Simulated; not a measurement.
Input file:

```yaml
crystal:
  lattice:
    - [0.0, 4.966070653, 4.966070653]
    - [4.966070653, 0.0, 4.966070653]
    - [4.966070653, 4.966070653, 0.0]
  atoms:
    - { symbol: Zn, position: [0.0, 0.0, 0.0] }
    - { symbol: Zn, position: [0.25, 0.25, 0.25] }
    - { symbol: Cr, position: [0.625, 0.625, 0.625], spin: 2.95 }
    - { symbol: Cr, position: [0.125, 0.625, 0.625], spin: 2.95 }
    - { symbol: Cr, position: [0.625, 0.625, 0.125], spin: 2.95 }
    - { symbol: Cr, position: [0.625, 0.125, 0.625], spin: 2.95 }
    - { symbol: S, position: [0.3855049424, 0.3855049424, 0.3855049424] }
    - { symbol: S, position: [0.4065148272, 0.8644950576, 0.8644950576] }
    - { symbol: S, position: [0.3855049424, 0.3855049424, 0.8434851728] }
    - { symbol: S, position: [0.8644950576, 0.4065148272, 0.8644950576] }
    - { symbol: S, position: [0.8434851728, 0.3855049424, 0.3855049424] }
    - { symbol: S, position: [0.8644950576, 0.8644950576, 0.8644950576] }
    - { symbol: S, position: [0.3855049424, 0.8434851728, 0.3855049424] }
    - { symbol: S, position: [0.8644950576, 0.8644950576, 0.4065148272] }
basis:
  ecutwfc: 420
kpoints:
  mp_grid: { grid: [6, 6, 6] }
hamiltonian:
  xc: pbe
scf:
  occupations: { method: gaussian, width: 0.1 }
output:
  forces: true
  stress: true
  eigenvalues: true
  populations: true
magnetization:
  spin_polarized: true
relax:
  adjacent_minimum: "off"
  f_tol: 0.01
  max_steps: 30
```

Command:
```bash
dft run input.yaml --threads 4 --pin off --max-ram 10240MiB --backend cpu --events-out ev --progress --plain --runs-dir out
```

These are results of DFT PBE, scalar-relativistic, plane waves, PAW, not measurements.

Part of what the program printed, abridged (final results; tables in files aren't shown):

```
SCF converged after 8 iterations
Magnetization: 11.9906 μB (69.9953 up, 58.0047 down)
Absolute magnetization: 12.9654 μB (∫|ρ↑−ρ↓|, with the PAW one-centre terms)
Spin contamination: 0.1928 ħ² per cell (⟨S²⟩ above its minimum at these occupations)
Per-site moments (μB) at R_I (Å): [(0.02189809, 0.95851053), (0.02189809, 0.95851053), (2.65096423, 0.98471299), (2.65096423, 0.98471299), (2.65096423, 0.98471299), (2.65096423, 0.98471299), (-0.03365540, 0.95851053), (-0.03365540, 0.95851053), (-0.03365540, 0.95851053), (-0.03365540, 0.95851053), (-0.03365540, 0.95851053), (-0.03365540, 0.95851053), (-0.03365540, 0.95851053), (-0.03365540, 0.95851053)]
Free energy (F): -27376.284634 eV
Harris-Foulkes:  -27376.284634 eV  (|F-HF|=2.44e-10)
Internal energy: -27376.283673 eV  (E = F + TS)
E sigma→0 (E₀):  -27376.284153 eV
Entropy (-TS):   -0.000961 eV (-0.069 meV/atom)
Fermi energy:    8.837454 eV
--- Per-component energies (eV) ---
  E_band       = -993.694863
  E_kinetic    = 2490.844689
  E_local      = -12604.534892  (includes V_loc(G=0)·N_el)
  E_nonlocal   = 1779.774261
  E_hartree    = 5327.178206
  E_xc         = -1610.277063
  E_vxc        = -1516.401881  (∫ρ·V_xc dr)
  E_paw        = -13245.336429  (= ΣΔE_a)
  E_vpaw       = -1797.732259  (= ΣTr[D̂ρ^β])
  E_aug_tail   = 0.000669  (compensation charges beyond the density's cutoff)
  E_ewald      = -9513.933112
  E_smearing   = -0.000961  (= −TS)
--- Forces (eV/Å), atoms counted from 1 ---
  atom   1  Zn     0.00000000     0.00000000     0.00000000
  atom   2  Zn     0.00000000     0.00000000     0.00000000
  atom   3  Cr     0.00000000     0.00000000     0.00000000
  atom   4  Cr     0.00000000     0.00000000     0.00000000
  atom   5  Cr     0.00000000     0.00000000     0.00000000
  atom   6  Cr     0.00000000     0.00000000     0.00000000
  atom   7  S     -0.00001549    -0.00001549    -0.00001549
  atom   8  S      0.00001549    -0.00001549    -0.00001549
  atom   9  S      0.00001549     0.00001549    -0.00001549
  atom  10  S     -0.00001549     0.00001549    -0.00001549
  atom  11  S     -0.00001549     0.00001549     0.00001549
  atom  12  S      0.00001549     0.00001549     0.00001549
  atom  13  S      0.00001549    -0.00001549     0.00001549
  atom  14  S     -0.00001549    -0.00001549     0.00001549
--- Stress (GPa, compression-positive) ---
        2.884984       0.000000       0.000000
        0.000000       2.884984       0.000000
        0.000000       0.000000       2.884984
  P = ⅓ Tr σ = 2.8850 GPa (28.850 kbar)
--- Band table (eV; the first three rows and the last of 32) ---
  k-point 0 ↑: bands = ["-63.9529", "-63.9511", "-63.9511", "-63.9511", "-35.3514", "-35.3273", "-35.3273", "-35.3273", "-35.3016", "-35.3016", "-35.2993", "-35.2993", "-35.2993", "-35.2925", "-35.2925", "-35.2925", "-5.5996", "-4.1519", "-3.8082", "-3.8082", "-3.8082", "-3.7296", "-3.7296", "-3.7296", "1.5164", "1.7738", "1.7738", "1.7738", "1.8084", "1.8084", "1.8565", "1.8565", "1.8565", "1.9306", "1.9306", "2.3771", "2.7429", "2.7429", "2.7429", "4.1694", "4.1694", "4.9413", "4.9413", "5.4987", "5.4987", "5.4987", "5.8253", "5.8253", "5.8253", "5.9135", "5.9135", "5.9135", "6.6957", "6.6957", "6.6957", "6.7959", "7.0014", "7.0014", "7.5504", "7.5504", "7.5504", "7.8588", "7.8588", "7.858 ...
  k-point 1 ↑: bands = ["-63.9528", "-63.9512", "-63.9511", "-63.9511", "-35.3501", "-35.3280", "-35.3270", "-35.3270", "-35.3014", "-35.3014", "-35.2999", "-35.2992", "-35.2992", "-35.2930", "-35.2930", "-35.2925", "-5.5233", "-4.2053", "-3.9101", "-3.8191", "-3.8191", "-3.7272", "-3.7233", "-3.7233", "1.5380", "1.7232", "1.7696", "1.7696", "1.8146", "1.8146", "1.8419", "1.8419", "1.9279", "1.9279", "1.9508", "2.5069", "2.8831", "2.8831", "3.0626", "4.1646", "4.1646", "4.9008", "4.9008", "5.4054", "5.4241", "5.4241", "5.4547", "5.6557", "5.8059", "5.8059", "5.9011", "5.9011", "6.4844", "6.4844", "6.7835", "7.0703", "7.1843", "7.1843", "7.2146", "7.5083", "7.5083", "7.8587", "7.8916", "7.891 ...
  k-point 2 ↑: bands = ["-63.9526", "-63.9514", "-63.9511", "-63.9511", "-35.3470", "-35.3300", "-35.3265", "-35.3265", "-35.3010", "-35.3009", "-35.3009", "-35.2988", "-35.2988", "-35.2944", "-35.2944", "-35.2925", "-5.3129", "-4.4640", "-3.9516", "-3.8373", "-3.8373", "-3.7832", "-3.7145", "-3.7145", "1.5401", "1.6555", "1.7647", "1.7647", "1.7983", "1.7983", "1.8491", "1.8491", "1.9199", "1.9199", "2.2810", "2.7737", "3.2445", "3.2445", "3.8144", "4.1017", "4.1017", "4.7067", "4.7625", "4.7625", "5.2564", "5.3172", "5.3172", "5.3788", "5.4704", "5.4704", "6.0558", "6.0558", "6.2015", "6.4177", "6.4177", "6.9531", "7.3143", "7.3143", "7.4447", "7.4447", "7.4474", "7.8584", "7.8985", "7.964 ...
  k-point 15 ↓: bands = ["-61.0292", "-61.0292", "-61.0282", "-61.0282", "-32.4467", "-32.4467", "-32.4441", "-32.4441", "-32.4409", "-32.4409", "-32.4380", "-32.4380", "-32.4278", "-32.4278", "-32.4123", "-32.4123", "-4.7264", "-4.7264", "-4.2028", "-4.2028", "-3.7795", "-3.7795", "-3.6393", "-3.6393", "1.6125", "1.6125", "1.7849", "1.7849", "1.8235", "1.8235", "1.8989", "1.8989", "1.9031", "1.9031", "3.3275", "3.3275", "3.9820", "3.9820", "4.5342", "4.5342", "4.7819", "4.7819", "4.9754", "4.9754", "5.1798", "5.1798", "5.6374", "5.6374", "5.9307", "5.9307", "6.0595", "6.0595", "6.5148", "6.5148", "6.8443", "6.8443", "7.0835", "7.0835", "10.0142", "10.0142", "10.4561", "10.4561", "10.7289",  ...
--- Relaxed structure (3 steps of the walk, 3 accepted, 0 SCFs on fresh bases) ---
  F+E_penalty+E_count = -27376.28463353 eV   max|allowed force component| = 1.549e-5 eV/Å
  atoms:
    - { symbol: Zn, position: [0.0, 0.0, 0.0] }
    - { symbol: Zn, position: [0.25, 0.25, 0.25] }
    - { symbol: Cr, position: [0.625, 0.625, 0.625] }
    - { symbol: Cr, position: [0.125, 0.625, 0.625] }
    - { symbol: Cr, position: [0.625, 0.625, 0.125] }
    - { symbol: Cr, position: [0.625, 0.125, 0.625] }
    - { symbol: S, position: [0.38507327, 0.38507327, 0.38507327] }
    - { symbol: S, position: [0.40521981, 0.86492672, 0.86492672] }
    - { symbol: S, position: [0.38507327, 0.38507327, 0.84478018] }
    - { symbol: S, position: [0.86492672, 0.40521981, 0.86492672] }
    - { symbol: S, position: [0.84478018, 0.38507327, 0.38507327] }
    - { symbol: S, position: [0.86492672, 0.86492672, 0.86492672] }
    - { symbol: S, position: [0.38507327, 0.84478018, 0.38507327] }
    - { symbol: S, position: [0.86492672, 0.86492672, 0.40521981] }
--- Löwdin populations: 14 sites ---
  site symbol q [e]    m [muB]
     0     Zn     10.7197     0.0317
     1     Zn     10.7197     0.0317
     2     Cr     13.3094     3.0218
     3     Cr     13.3094     3.0218
     4     Cr     13.3094     3.0218
     5     Cr     13.3094     3.0218
     6      S      6.5474    -0.0477
     7      S      6.5474    -0.0477
     8      S      6.5474    -0.0477
     9      S      6.5474    -0.0477
    10      S      6.5474    -0.0477
    11      S      6.5474    -0.0477
    12      S      6.5474    -0.0477
    13      S      6.5474    -0.0477
  spilling = 0.007373 (of n_electrons = 128.000000)
```

The relaxation met its thresholds.

It took 42 s on 4 threads of Arm Neoverse V2, on a shared host, peak memory 1.2 GiB.

Moments started parallel, and an antiferromagnetic order may lie lower.